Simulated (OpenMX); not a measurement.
The system is SnS2 (Berndtite-2T).

```xyz
3
Lattice="3.6390 0.0000 0.0000 -1.8195 3.1515 0.0000 0.0000 0.0000 5.8680" Properties=species:S:1:pos:R:3 pbc="T T T"
Sn    0.0000    0.0000    0.0000
S     1.8195    1.0505    4.4010
S     0.0000    2.1010    1.4670
```

```yaml
Program: OpenMX 3.8.5
Task: single point
Functional: PBE
Potentials_or_basis: OpenMX 2013 PBE set, Sn7.0-s3p2d2, S7.0-s2p2d1f1, grid cutoff 500 Ry
k_mesh: 9 × 9 × 5
Occupations: fermi-dirac, width 0.05 eV
Spin: no spin polarisation
```

On this cell: pressure 6.7 GPa; largest force 0.670 eV/Å; band gap on the k mesh 1.42 eV, indirect (least direct gap 1.93 eV).

The same run follows on a disturbed copy (atoms moved at random, drawn with an rms of 0.05 Å):

```xyz
3
Lattice="3.6390 0.0000 0.0000 -1.8195 3.1515 0.0000 0.0000 0.0000 5.8680" Properties=species:S:1:pos:R:3 pbc="T T T"
Sn   -0.0149   -0.0362    0.0265
S     1.7978    1.0480    4.3950
S     0.0082    2.1044    1.4353
```

What changes?

The energy moves by +15.8 meV/atom; pressure 7.5 GPa; largest force 1.335 eV/Å; band gap on the k mesh 1.40 eV, indirect (least direct gap 1.92 eV).

Forces on the atoms (eV/Å):
```
Sn   0.110  0.311 -0.906
S    0.047 -0.119 -0.400
S   -0.153 -0.193  1.312
```

Caveats: spin-orbit coupling is left out, which moves the levels of the heavy elements; an odd mesh through Γ misses points on the zone boundary, where band edges often lie; the basis of atomic orbitals isn't converged, which shifts pressures, moduli and gaps; this functional lacks dispersion, which binds the layers, so the pressure and a relaxed spacing across them are unreliable (some runs).

Of two timed runs behind this (PBE single point; inputs of 3 atoms), the shorter took 3.1 min of wall time and the longer 3.3 min, on one thread of Intel Xeon 6975P-C (Granite Rapids). Launch command: `openmx SnS2.dat -nt 1 > SnS2.std`. The hosts were shared with other jobs, which can slow a run.
